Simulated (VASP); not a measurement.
**GaAs: band structure with PBE**

Crystal: GaAs.

```
As Ga
1.0
     3.99359    0.00000    0.00000
    -1.99680    3.45855    0.00000
     0.00000    0.00000    6.58611
As Ga
2 2
Direct
  0.66667 0.33333 0.87402
  0.33333 0.66667 0.37402
  0.66667 0.33333 0.49998
  0.33333 0.66667 0.99998
```

Measurements of this composition are mostly on another form, of space group No. 216.

```
Program                : VASP 6.6.1
Task                   : band structure
Functional             : PBE
Potentials or basis    : VASP PAW PBE potentials, release 54 (As, Ga_d)
Cutoff                 : 520 eV
k mesh                 : 8 × 8 × 4
Occupations            : fermi-dirac, width 0.05 eV
Spin                   : no spin polarisation
Further INCAR settings : ALGO = Fast; EDIFF = 1e-06
```

```json
{"Band gap on the k mesh": "0.47 eV, direct", "Band gap along the path": "0.47 eV, direct"}
```

Levels at the corners of the path, in eV from the valence-band top:
```
point  band 14  band 15  band 16  band 17  band 18  band 19  band 20  band 21  band 22
    Γ    -1.25    -1.25    -0.18     0.00     0.00     0.47     0.70     3.48     3.48
    M    -5.85    -4.11    -2.72    -2.42    -1.22     1.32     2.29     3.79     4.55
    M    -5.85    -4.11    -2.72    -2.42    -1.22     1.32     2.29     3.79     4.55
    K    -6.29    -4.53    -3.07    -3.07    -2.83     2.22     4.70     4.71     6.30
    K    -6.29    -4.53    -3.07    -3.07    -2.83     2.22     4.70     4.71     6.32
    Γ    -1.25    -1.25    -0.18     0.00     0.00     0.47     0.70     3.48     3.48
    Γ    -1.25    -1.25    -0.18     0.00     0.00     0.47     0.70     3.48     3.48
    A    -4.27    -0.71    -0.71    -0.71    -0.71     1.43     1.43     4.29     4.29
    A    -4.27    -0.71    -0.71    -0.71    -0.71     1.43     1.43     4.29     4.29
    L    -6.74    -2.21    -2.21    -2.10    -2.10     1.28     1.28     2.91     2.91
    L    -6.74    -2.21    -2.21    -2.10    -2.10     1.28     1.28     2.91     2.91
    H    -6.73    -3.85    -3.85    -1.75    -1.75     2.04     2.04     4.73     4.73
    H    -6.73    -3.85    -3.85    -1.75    -1.75     2.04     2.04     4.73     4.73
    A    -4.27    -0.71    -0.71    -0.71    -0.71     1.43     1.43     4.29     4.29
    L    -6.74    -2.21    -2.21    -2.10    -2.10     1.28     1.28     2.91     2.91
    M    -5.85    -4.11    -2.72    -2.42    -1.22     1.32     2.29     3.79     4.55
    K    -6.29    -4.53    -3.07    -3.07    -2.83     2.22     4.70     4.71     6.30
    H    -6.73    -3.85    -3.85    -1.75    -1.75     2.04     2.04     4.73     4.73
```

Wall time 5.3 min on 1 thread of AMD EPYC 7R43 64-Core Processor (Zen 3), with other jobs on the host, peak memory 0.27 GiB.

Caveat: the log is that of the step along the path at fixed density, whose energy, stress, charges and moments have no meaning. Expect the measured gap to be larger: semilocal functionals such as PBE lack the derivative discontinuity.
